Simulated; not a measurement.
Crystal: EuCd2Sb2.

```
Eu Sb Cd
1.0
     4.74392    0.00000    0.00000
    -2.37196    4.10836    0.00000
     0.00000    0.00000    7.70452
Eu Sb Cd
1 2 2
Direct
  0.00000 0.00000 0.00000
  0.33333 0.66667 0.24559
  0.66667 0.33333 0.75441
  0.33333 0.66667 0.63470
  0.66667 0.33333 0.36530
```

The cell is a database's computed one.

Base run:

| Quantity | Value |
| --- | --- |
| Program | unnamed code |
| Functional | PBEsol |
| Potentials or basis | built-in PAW |
| Cutoff | 420 eV (not typed: the program's choice for these potentials) |
| k mesh | 7 × 7 × 4 |
| Occupations | fermi-dirac, width 0.05 eV |
| Spin | collinear spin, ferromagnetic start |
| Starting moments | [7.0, 0.0, 0.0, 0.0, 0.0] μB |

Its results: band gap on the k mesh none (metal or under the smearing width); pressure -2.1 GPa; largest force 0.018 eV/Å.

Question: After a change of settings the same cell gave: band gap on the k mesh none (metal or under the smearing width); pressure -3.0 GPa; largest force 0.218 eV/Å. Which change was it?
A. spin from collinear spin, ferromagnetic start to no spin polarisation
B. moments at the start from [7.0, 0.0, 0.0, 0.0, 0.0] to [8.5, 0.0, 0.0, 0.0, 0.0]
C. spin from collinear spin, ferromagnetic start to collinear spin, random start; moments at the start from [7.0, 0.0, 0.0, 0.0, 0.0] to [0.53, 0.0, 0.0, 0.0, 0.0]

Answer: A.

Caveats: without U or exact exchange the f levels are misplaced, which can close gaps and shift moments and volumes; the PAW data sets come from PBE, with cores solved anew for the run's functional, which leaves a small shift of forces and pressure; spin-orbit coupling is left out, which moves the levels of the heavy elements (some runs); a cell with one magnetic atom can't hold antiferromagnetic order, which such compounds often take (some runs).

Cost: 4 timed runs behind this (PBEsol single point; inputs of 5 atoms) took 20 to 37 s of wall time each, on one thread of Intel Xeon at 2.3 GHz. Launch command: `dft run input.yaml --threads 1 --pin off --max-ram 3584MiB --backend cpu --events-out ev --progress --plain --runs-dir out`. The hosts were shared, and the program was a development build.
